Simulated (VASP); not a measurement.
# CsBr (Fm-3m) in VASP: equation of state

Aim: energy against volume of CsBr in PBE, for its equilibrium volume and stiffness.

All numbers are computed with VASP 6.6.1; they aren't measurements. Logs are shortened: lines on timing, memory, paths and dates and some standing lists are left out, and cuts for length are marked.

**1. Starting point**

Symmetry: Fm-3m, No. 225, cubic system. The conventional cell has a = 7.322 Å, b = 7.322 Å, c = 7.322 Å, α = 90.00°, β = 90.00°, γ = 90.00°. Cs (site symmetry m-3m) has 6 Br at 3.66 Å as nearest neighbours. Around Br (site symmetry m-3m) lie 6 Cs at 3.66 Å.

The cell comes from a database or a generator and needn't be the stable form of this composition.

**2. Equation of state, PBE, 46.13 Å³/atom (volume scaled by 0.94)**

Input file INCAR:

```
SYSTEM = CsBr
  ALGO = Normal
  EDIFF = 1E-7
  ENCUT = 520
  GGA = PE
  ISIF = 2
  ISMEAR = -1
  LASPH = .True.
  LCHARG = .False.
  LREAL = .False.
  LWAVE = .False.
  NBANDS = 15
  NELM = 80
  PREC = Accurate
  SIGMA = 0.05
```

Input file KPOINTS:

```
k-points
0
Gamma
  6 6 6
  0 0 0
```

Input file POSCAR:

```
CsBr
1.0
    0.0000000000      3.5862990876      3.5862990876
    3.5862990876      0.0000000000      3.5862990876
    3.5862990876      3.5862990876      0.0000000000
Cs Br
1 1
Direct
    0.0000000000      0.0000000000      0.0000000000
    0.5000000000      0.5000000000      0.5000000000
```

Potentials or basis: VASP PAW PBE potentials, release 64 (Cs_sv, Br).

The run is started by

```sh
$ cat potpaw_PBE.64/Cs_sv/POTCAR potpaw_PBE.64/Br/POTCAR > POTCAR
$ mpirun -np 1 vasp_std > vasp.out
```

OUTCAR:

```text
SYSTEM = CsBr
   EDIFF = 1E-7
   ENCUT = 520
   GGA = PE
   ISIF = 2
   ISMEAR = -1
   LASPH = .True.
   LREAL = .False.
   NELM = 80
   PREC = Accurate

 ion  position               nearest neighbor table
   1  0.000  0.000  0.000-
   2  0.500  0.500  0.500-

  LATTYP: Found a face centered cubic cell.
 ALAT       =     7.1725981752

  Lattice vectors:

 A1 = (   0.0000000000,   3.5862990876,   3.5862990876)
 A2 = (   3.5862990876,   0.0000000000,   3.5862990876)
 A3 = (   3.5862990876,   3.5862990876,   0.0000000000)

Analysis of symmetry for initial positions (statically):
=====================================================================
 Subroutine PRICEL returns:
 Original cell was already a primitive cell.

 Routine SETGRP: Setting up the symmetry group for a
 face centered cubic supercell.

 Subroutine GETGRP returns: Found 48 space group operations
 (whereof 48 operations were pure point group operations)
 out of a pool of 48 trial point group operations.

The static configuration has the point symmetry O_h .

Analysis of symmetry for dynamics (positions and initial velocities):
=====================================================================
 Subroutine PRICEL returns:
 Original cell was already a primitive cell.

 Routine SETGRP: Setting up the symmetry group for a
 face centered cubic supercell.

 Subroutine GETGRP returns: Found 48 space group operations
 (whereof 48 operations were pure point group operations)
 out of a pool of 48 trial point group operations.

The dynamic configuration has the point symmetry O_h .

 Subroutine INISYM returns: Found 48 space group operations
 (whereof 48 operations are pure point group operations),
 and found     1 'primitive' translations

----------------------------------------------------------------------------------------

                                     Primitive cell

  volume of cell :      92.2507

  direct lattice vectors                    reciprocal lattice vectors
     0.000000000  3.586299088  3.586299088    -0.139419493  0.139419493  0.139419493
     3.586299088  0.000000000  3.586299088     0.139419493 -0.139419493  0.139419493
     3.586299088  3.586299088  0.000000000     0.139419493  0.139419493 -0.139419493

  length of vectors
     5.071792808  5.071792808  5.071792808     0.241481645  0.241481645  0.241481645

  position of ions in fractional coordinates (direct lattice)
     0.000000000  0.000000000  0.000000000
     0.500000000  0.500000000  0.500000000

  ion indices of the primitive-cell ions
   primitive index   ion index
                 1           1
                 2           2

----------------------------------------------------------------------------------------

 KPOINTS: k-points

Automatic generation of k-mesh.
 Grid dimensions read from file:
 generate k-points for:    6    6    6

 Generating k-lattice:

  Cartesian coordinates                     Fractional coordinates (reciprocal lattice)
    -0.023236582  0.023236582  0.023236582     0.166666667  0.000000000  0.000000000
     0.023236582 -0.023236582  0.023236582     0.000000000  0.166666667  0.000000000
     0.023236582  0.023236582 -0.023236582     0.000000000  0.000000000  0.166666667

  Length of vectors
     0.040246941  0.040246941  0.040246941

  Shift w.r.t. Gamma in fractional coordinates (k-lattice)
     0.000000000  0.000000000  0.000000000

 Subroutine IBZKPT returns following result:
 ===========================================

 Found     16 irreducible k-points:

 Following reciprocal coordinates:
            Coordinates               Weight
  0.000000  0.000000  0.000000      1.000000
  0.166667  0.000000  0.000000      8.000000
  0.333333  0.000000  0.000000      8.000000
  0.500000  0.000000  0.000000      4.000000
  0.166667  0.166667  0.000000      6.000000
  0.333333  0.166667  0.000000     24.000000
[... 8 lines left out ...]
 -0.333333  0.333333  0.166667     24.000000
 -0.333333  0.500000  0.166667     12.000000
   k-points           NKPTS =     16   k-points in BZ     NKDIM =     16   number of bands    NBANDS=     15
   number of dos      NEDOS =    301   number of ions     NIONS =      2
   total plane-waves  NPLWV =  64000
   dimension x,y,z NGX =    40 NGY =   40 NGZ =   40
   dimension x,y,z NGXF=    80 NGYF=   80 NGZF=   80
   ions per type =               1   1
   NGX,Y,Z   is equivalent  to a cutoff of  13.11, 13.11, 13.11 a.u.
   NGXF,Y,Z  is equivalent  to a cutoff of  26.22, 26.22, 26.22 a.u.
 SYSTEM =  CsBr
   PREC   = accura    normal or accurate (medium, high low for compatibility)
   ISTART =      0    job   : 0-new  1-cont  2-samecut
   ICHARG =      2    charge: 1-file 2-atom 10-const
   ISPIN  =      1    spin polarized calculation?
   LNONCOLLINEAR =      F non collinear calculations
   LSORBIT =      F    spin-orbit coupling
   LASPH  =      T    aspherical Exc in radial PAW
   ENCUT  =  520.0 eV  38.22 Ry    6.18 a.u.   9.43  9.43  9.43*2*pi/ulx,y,z
   NELM   =     80;   NELMIN=  2; NELMDL= -5     # of ELM steps
   EDIFF  = 0.1E-06   stopping-criterion for ELM
   LREAL  =      F    real-space projection
   EDIFFG = 0.1E-05   stopping-criterion for IOM
   NSW    =      0    number of steps for IOM
   IBRION =     -1    ionic relax: 0-MD 1-quasi-New 2-CG
   NFREE  =      0    steps in history (QN), initial steepest desc. (CG)
   ISIF   =      2    stress and relaxation
   ISYM   =      2    0-nonsym 1-usesym 2-fastsym
   POTIM  = 0.5000    time-step for ionic-motion
   TEBEG  =    0.0;   TEEND  =   0.0 temperature during run
   PSTRESS=    0.0 pullay stress
   NELECT =      16.0000    total number of electrons
   NUPDOWN=      -1.0000    fix difference up-down
   EMIN   =  10.00;   EMAX   =-10.00  energy-range for DOS
   EFERMI =   0.00;   METHOD = LEGACY
   ISMEAR =    -1;   SIGMA  =   0.05  broadening in eV -4-tet -1-fermi 0-gaus
   EFERMI_NEDOS =   21; number of points for ismear=-14 and -15
   IALGO  =     38    algorithm
   IMIX   =      4    mixing-type and parameters
     AMIX     =   0.40;   BMIX     =  1.00
     AMIX_MAG =   1.60;   BMIX_MAG =  1.00
  volume/ion in A,a.u.               =      46.13       311.27
  Fermi-wavevector in a.u.,A,eV,Ry     =   0.912974  1.725270 11.340744  0.833521
  Thomas-Fermi vector in A             =   2.037432
   LORBIT       =      0    0 simple, 1 ext, 2 COOP (PROOUT), +10 PAW based schemes
   GGA     = PE    functional components
   LHFCALC =     F    Hartree Fock is set to
   AEXX    =    0.0000 exact exchange contribution
   IVDW    =     0    specifies the selected vdW correction
   LEPSILON=     F    determine dielectric tensor
   LRPA    =     F    only Hartree local field effects (RPA)
 non-spin polarized calculation
  energy-cutoff  :      520.00
  volume of cell :       92.25
 maximum number of plane-waves:      2505
 NGX is ok and might be reduce to    40
   NGX = 19   NGY = 19   NGZ = 19

 number of electron      16.0000003 magnetization

 Free energy of the ion-electron system (eV)
  ---------------------------------------------------
  ext. energy  EPLUGINS =         0.00000000
  ---------------------------------------------------
  free energy    TOTEN  =        -6.07409925 eV

  energy without entropy =       -6.07409925  energy(sigma->0) =       -6.07409925

 E-fermi :  -0.2315     XC(G=0):  -7.2415

 val. band max:       -1.3681586986   @ k =   0.0000   0.0000   0.0000
 cond. band min:       3.1199276260   @ k =   0.0000   0.0000   0.0000
 fundamental gap:      4.4880863245
 Fermi energy:        -0.2314754712

 k-point     1 :       0.0000    0.0000    0.0000
  band No.  band energies     occupation
      1     -20.6250      2.00000
      2     -13.4396      2.00000
      3      -7.3867      2.00000
      4      -7.3867      2.00000
      5      -7.3867      2.00000
      6      -1.3682      2.00000
      7      -1.3682      2.00000
      8      -1.3682      2.00000
      9       3.1199      0.00000
     10       5.1192      0.00000
     11       5.1192      0.00000
     12       5.1192      0.00000
     13       5.9276      0.00000
     14       5.9276      0.00000
     15       8.7528      0.00000

 k-point     2 :       0.1667    0.0000    0.0000
  band No.  band energies     occupation
      1     -20.6183      2.00000
      2     -13.4529      2.00000
      3      -7.4014      2.00000
      4      -7.3883      2.00000
      5      -7.3883      2.00000
      6      -1.6026      2.00000
      7      -1.4772      2.00000
      8      -1.4772      2.00000
      9       3.7262      0.00000
     10       5.0512      0.00000
     11       5.4222      0.00000
     12       5.4222      0.00000
     13       6.3573      0.00000
     14       6.3573      0.00000
     15       9.6249      0.00000

 k-point     3 :       0.3333    0.0000    0.0000
  band No.  band energies     occupation
      1     -20.6048      2.00000
      2     -13.4795      2.00000
      3      -7.4309      2.00000
      4      -7.3913      2.00000
      5      -7.3913      2.00000
      6      -1.9830      2.00000
      7      -1.6788      2.00000
      8      -1.6788      2.00000
      9       5.0266      0.00000
     10       5.2120      0.00000
     11       6.2508      0.00000
     12       6.2508      0.00000
     13       7.4415      0.00000
     14       7.4415      0.00000
     15       9.7684      0.00000
[... 199 lines left out ...]
 k-point    15 :      -0.3333    0.3333    0.1667
  band No.  band energies     occupation
      1     -20.5928      2.00000
      2     -13.4650      2.00000
      3      -7.5888      2.00000
      4      -7.5810      2.00000
      5      -7.3980      2.00000
      6      -1.8727      2.00000
      7      -1.5620      2.00000
      8      -1.5264      2.00000
      9       5.2018      0.00000
     10       5.2035      0.00000
     11       6.4677      0.00000
     12       7.2188      0.00000
     13       7.7892      0.00000
     14       8.4818      0.00000
     15       9.0450      0.00000

 k-point    16 :      -0.3333    0.5000    0.1667
  band No.  band energies     occupation
      1     -20.5912      2.00000
      2     -13.4511      2.00000
      3      -7.6929      2.00000
      4      -7.5851      2.00000
      5      -7.4297      2.00000
      6      -1.7207      2.00000
      7      -1.4547      2.00000
      8      -1.4215      2.00000
      9       4.3331      0.00000
     10       5.9914      0.00000
     11       6.0649      0.00000
     12       7.1732      0.00000
     13       7.7930      0.00000
     14       8.2848      0.00000
     15       9.2863      0.00000

------------------------ aborting loop because EDIFF is reached ----------------------------------------

  FORCE on cell =-STRESS in cart. coord.  units (eV):
  Direction    XX          YY          ZZ          XY          YZ          ZX
  --------------------------------------------------------------------------------------
  -------------------------------------------------------------------------------------
  Total        0.6932232      0.6932232      0.6932232     -0.0000000      0.0000000      0.0000000
  in kB       12.0396585     12.0396585     12.0396585     -0.0000000      0.0000000      0.0000000
  external PRESSURE =      12.0396585 kB  Pullay stress =       0.0000000 kB

 VOLUME and BASIS-vectors are now :
 -----------------------------------------------------------------------------
  energy-cutoff  :      520.00
  volume of cell :       92.25
      direct lattice vectors                 reciprocal lattice vectors
     0.000000000  3.586299088  3.586299088    -0.139419493  0.139419493  0.139419493
     3.586299088  0.000000000  3.586299088     0.139419493 -0.139419493  0.139419493
     3.586299088  3.586299088  0.000000000     0.139419493  0.139419493 -0.139419493

 POSITION                                       TOTAL-FORCE (eV/Angst)
 -----------------------------------------------------------------------------------
      0.00000      0.00000      0.00000         0.000000     -0.000000     -0.000000
      3.58630      3.58630      3.58630        -0.000000      0.000000      0.000000
 -----------------------------------------------------------------------------------
    total drift:                                0.000000     -0.000000      0.000000

  FREE ENERGIE OF THE ION-ELECTRON SYSTEM (eV)
  ---------------------------------------------------
  free  energy   TOTEN  =        -6.0740992484 eV

  energy  without entropy=       -6.0740992483  energy(sigma->0) =       -6.07409925
```

It took 30 s on 1 thread of Intel Xeon Platinum 8559C (Emerald Rapids), shared host; peak memory 0.24 GiB.

What came out:

- Free energy: -6.0741 eV
- Pressure: 1.2 GPa
- Band gap on the k mesh: 4.49 eV, direct

Caveat: spin-orbit coupling is left out, which moves the levels of the heavy elements.

**3. Equation of state, PBE, 47.11 Å³/atom (volume scaled by 0.96)**

Input file INCAR:

```
SYSTEM = CsBr
PREC = Accurate ; ENCUT = 520
EDIFF = 1E-7 ; ISMEAR = -1
SIGMA = 0.05 ; LREAL = .FALSE.
LASPH = .TRUE. ; NELM = 60
ALGO = Normal ; ISIF = 2
LWAVE = .FALSE. ; LCHARG = .FALSE.
GGA = PE ; NBANDS = 15
```

Input file KPOINTS:

```
regular mesh
0
G
  6 6 6
  0 0 0
```

Input file POSCAR:

```
CsBr
1.0
    0.0000000000      3.6115555471      3.6115555471
    3.6115555471      0.0000000000      3.6115555471
    3.6115555471      3.6115555471      0.0000000000
Cs Br
1 1
Direct
    0.0000000000      0.0000000000      0.0000000000
    0.5000000000      0.5000000000      0.5000000000
```

Potentials or basis: VASP PAW PBE potentials, release 64 (Cs_sv, Br).

The run is started by

```sh
$ cat potpaw_PBE.64/Cs_sv/POTCAR potpaw_PBE.64/Br/POTCAR > POTCAR
$ mpirun -np 1 vasp_std > vasp.out
```

It took 19 s on 1 thread of Intel Xeon Platinum 8559C (Emerald Rapids), shared host; peak memory 0.24 GiB.

The run converged. Its results:

```
Free energy            : -6.0869 eV
Pressure               : 0.9 GPa
Band gap on the k mesh : 4.43 eV, direct
```

Caveat: spin-orbit coupling is left out, which moves the levels of the heavy elements.

**4. Equation of state, PBE, 48.09 Å³/atom (volume scaled by 0.98)**

Input file INCAR:

```
SYSTEM = CsBr
PREC     = Accurate       ! precision mode
ENCUT    = 520            ! plane-wave cutoff, eV
EDIFF    = 1E-7           ! SCF threshold, eV
ISMEAR   = -1             ! smearing method
SIGMA    = 0.05           ! smearing width, eV
LREAL    = .FALSE.        ! projectors in reciprocal space
LASPH    = .TRUE.         ! aspherical terms in the spheres
NELM     = 60             ! most SCF steps
ALGO     = Normal         ! electronic algorithm
ISIF     = 2              ! what is computed and relaxed
LWAVE    = .FALSE.        ! write WAVECAR
LCHARG   = .FALSE.        ! write CHGCAR
GGA      = PE             ! functional
NBANDS   = 15             ! bands
```

Input file KPOINTS:

```
Automatic mesh
0
G
  6 6 6
  0 0 0
```

Input file POSCAR:

```
CsBr
1.0
    0.0000000000      3.6364636139      3.6364636139
    3.6364636139      0.0000000000      3.6364636139
    3.6364636139      3.6364636139      0.0000000000
Cs Br
1 1
Direct
    0.0000000000      0.0000000000      0.0000000000
    0.5000000000      0.5000000000      0.5000000000
```

The run is started by

```sh
$ cat potpaw_PBE.64/Cs_sv/POTCAR potpaw_PBE.64/Br/POTCAR > POTCAR
$ mpirun -np 1 vasp_std > vasp.out
```

Wall time 30 s (1 thread of Intel Xeon Platinum 8559C (Emerald Rapids), shared host); peak memory 0.24 GiB.

It converged, with:

| Item | Value |
| --- | --- |
| Free energy | -6.0960 eV |
| Pressure | 0.6 GPa |
| Band gap on the k mesh | 4.38 eV, direct |

Caveat: spin-orbit coupling is left out, which moves the levels of the heavy elements.

**5. Equation of state, PBE, 50.05 Å³/atom (volume scaled by 1.02)**

Input file INCAR:

```
SYSTEM = CsBr
  PREC = Accurate
  ENCUT = 520
  EDIFF = 1E-7
  ISMEAR = -1
  SIGMA = 0.05
  LREAL = .FALSE.
  LASPH = .TRUE.
  NELM = 60
  ALGO = Normal
  ISIF = 2
  LWAVE = .FALSE.
  LCHARG = .FALSE.
  GGA = PE
  NBANDS = 15
```

Input file KPOINTS:

```
regular mesh
0
G
  6 6 6
  0 0 0
```

Input file POSCAR:

```
CsBr
1.0
    0.0000000000      3.6852810312      3.6852810312
    3.6852810312      0.0000000000      3.6852810312
    3.6852810312      3.6852810312      0.0000000000
Cs Br
1 1
Direct
    0.0000000000      0.0000000000      0.0000000000
    0.5000000000      0.5000000000      0.5000000000
```

The run is started by

```sh
$ cat potpaw_PBE.64/Cs_sv/POTCAR potpaw_PBE.64/Br/POTCAR > POTCAR
$ mpirun -np 1 vasp_std > vasp.out
```

Run time: 32 s. Hardware: 1 thread of Intel Xeon Platinum 8559C (Emerald Rapids), shared host; peak memory 0.24 GiB.

It converged, with:

```yaml
Free_energy: -6.1046 eV
Pressure: 0.1 GPa
Band_gap_on_the_k_mesh: 4.28 eV, direct
```

Caveat: spin-orbit coupling is left out, which moves the levels of the heavy elements.

**6. Equation of state, PBE, 51.03 Å³/atom (volume scaled by 1.04)**

Input file INCAR:

```
PREC = Accurate
ENCUT = 520
EDIFF = 1E-7
ISMEAR = -1
SIGMA = 0.05
LREAL = False
LASPH = True
NELM = 80
ALGO = Normal
ISIF = 2
LWAVE = False
LCHARG = False
GGA = PE
NBANDS = 15
```

Input file KPOINTS:

```
Automatic mesh
0
Gamma
  6 6 6
```

Input file POSCAR:

```
CsBr
1.0
    0.0000000000      3.7092120980      3.7092120980
    3.7092120980      0.0000000000      3.7092120980
    3.7092120980      3.7092120980      0.0000000000
Cs Br
1 1
Direct
    0.0000000000      0.0000000000      0.0000000000
    0.5000000000      0.5000000000      0.5000000000
```

Potentials or basis: VASP PAW PBE potentials, release 64 (Cs_sv, Br).

The run is started by

```sh
$ cat potpaw_PBE.64/Cs_sv/POTCAR potpaw_PBE.64/Br/POTCAR > POTCAR
$ mpirun -np 1 vasp_std > vasp.out
```

It took 31 s on 1 thread of Intel Xeon Platinum 8559C (Emerald Rapids), shared host; peak memory 0.23 GiB.

Results (log left out):

* Free energy: -6.1048 eV
* Pressure: -0.1 GPa
* Band gap on the k mesh: 4.23 eV, direct

Caveat: spin-orbit coupling is left out, which moves the levels of the heavy elements.

**7. Equation of state, PBE, 52.01 Å³/atom (volume scaled by 1.06)**

Input file INCAR:

```
SYSTEM = CsBr
ALGO     = Normal         ! electronic algorithm
EDIFF    = 1E-7           ! SCF threshold, eV
ENCUT    = 520            ! plane-wave cutoff, eV
GGA      = PE             ! functional
ISIF     = 2              ! what is computed and relaxed
ISMEAR   = -1             ! smearing method
LASPH    = .TRUE.         ! aspherical terms in the spheres
LCHARG   = .FALSE.        ! write CHGCAR
LREAL    = .FALSE.        ! projectors in reciprocal space
LWAVE    = .FALSE.        ! write WAVECAR
NBANDS   = 15             ! bands
NELM     = 60             ! most SCF steps
PREC     = Accurate       ! precision mode
SIGMA    = 0.05           ! smearing width, eV
```

Input file KPOINTS:

```
k-points
0
G
  6 6 6
  0 0 0
```

Input file POSCAR:

```
CsBr
1.0
    0.0000000000      3.7328382898      3.7328382898
    3.7328382898      0.0000000000      3.7328382898
    3.7328382898      3.7328382898      0.0000000000
Cs Br
1 1
Direct
    0.0000000000      0.0000000000      0.0000000000
    0.5000000000      0.5000000000      0.5000000000
```

The run is started by

```sh
$ cat potpaw_PBE.64/Cs_sv/POTCAR potpaw_PBE.64/Br/POTCAR > POTCAR
$ mpirun -np 1 vasp_std > vasp.out
```

Run time: 28 s. Hardware: 1 thread of Intel Xeon Platinum 8559C (Emerald Rapids), shared host; peak memory 0.24 GiB.

It converged, with:

| Item | Value |
| --- | --- |
| Free energy | -6.1026 eV |
| Pressure | -0.3 GPa |
| Band gap on the k mesh | 4.19 eV, direct |

Caveat: spin-orbit coupling is left out, which moves the levels of the heavy elements.

**8. Equation of state, PBE**

Potentials or basis: VASP PAW PBE potentials, release 64 (Cs_sv, Br).

This step only gathers the single runs of the series.

Results:

```yaml
Equilibrium_volume: 50.61 Å³/atom
Bulk_modulus: 10.3 GPa
Pressure_derivative_of_the_bulk_modulus: 5.2
```

Energy against volume, from the lowest point:
```csv
volume (Å³/atom),energy (meV/atom)
46.125,15.33
47.107,8.91
48.088,4.37
49.070,1.49
50.051,0.09
51.032,0.00
52.014,1.07
```

The run has no spin-orbit coupling, so splittings on Cs are missing.
